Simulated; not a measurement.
AlNi3: the effect of functional

AlNi3:

```
CELL_PARAMETERS angstrom
3.45114 0.00000 0.00000
0.00000 3.45114 0.00000
0.00000 0.00000 3.45114
ATOMIC_POSITIONS crystal
Ni 0.50000 0.50000 0.00000
Ni 0.50000 0.00000 0.50000
Ni 0.00000 0.50000 0.50000
Al 0.00000 0.00000 0.00000
```

The cell is a database's computed one.

The cell isn't the ideal one: volume scaled by 0.94.

Alike in all runs:

- Program: an electronic-structure code
- Task: single point
- Potentials or basis: all-electron LAPW, scalar-relativistic
- Cutoff: 301 eV (chosen from the basis error)
- Basis error allowed: 0.002 eV/atom
- k mesh: 8 × 8 × 8
- Occupations: fermi-dirac, width 0.05 eV
- Spin: collinear spin, ferromagnetic start
- Starting moments: [1.0, 1.0, 1.0, 0.0] μB

| functional | pressure (GPa) | moment (μB) |
| --- | --- | --- |
| LDA | 5.8 | 0.36 |
| PBEsol | 13.5 | 0.59 |
| r2SCAN | ? | ? |

**Question.** What does the run with functional r2SCAN give?

**Answer.** Pressure 15.1 GPa; moment 0.85 μB.

Wall-clock times with 4 atoms in the input: LDA single point, 12 s; PBEsol single point, 12 s; r2SCAN single point, 18 s. They ran on 4 threads of Intel Xeon Platinum 8488C (Sapphire Rapids). The times give a sense of scale, and aren't a controlled comparison. The hosts were shared, and the program was a development build.
